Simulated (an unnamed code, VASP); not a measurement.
# One calculation of Li, two programs

```xyz
1
Lattice="-1.7263 1.7263 1.7263 1.7263 -1.7263 1.7263 1.7263 1.7263 -1.7263" Properties=species:S:1:pos:R:3 pbc="T T T"
Li    0.0000    0.0000    0.0000
```

Change from the starting cell: functional r2scan, volume scaled by 0.96, PAW files.

Alike in both runs: task electric field gradients; functional r2SCAN; k mesh 13 × 13 × 13; occupations fermi-dirac, width 0.05 eV; no spin polarisation.

|  | VASP | unnamed code |
| --- | --- | --- |
| version | VASP 6.6.1 | unnamed code |
| potentials or method | VASP PAW PBE potentials, release 64 (Li_sv) | PAW with the unnamed code's default frozen-core files, scalar-relativistic |
| plane-wave cutoff (eV) | 520 | 500 |
| valence electrons in the cell | 3 | 3 |

|  | VASP | unnamed code | unnamed code less VASP |
| --- | --- | --- | --- |
| Vzz of the field gradient on the site that differs most (V/Å²) | 0.0 | 0.0 | -0.01 |

How long it took:

- unnamed code: 2.1 s of wall time on 1 thread of an Intel Xeon Platinum 8488C (Sapphire Rapids), started by `dft run input.yaml --threads 1 --pin off --max-ram 2048MiB --backend cpu --events-out ev --progress --plain --runs-dir out`.

Each time is that of a single run on a host shared with other jobs, which can slow it. A run may also have computed things that aren't shown. The unnamed code was a development build.
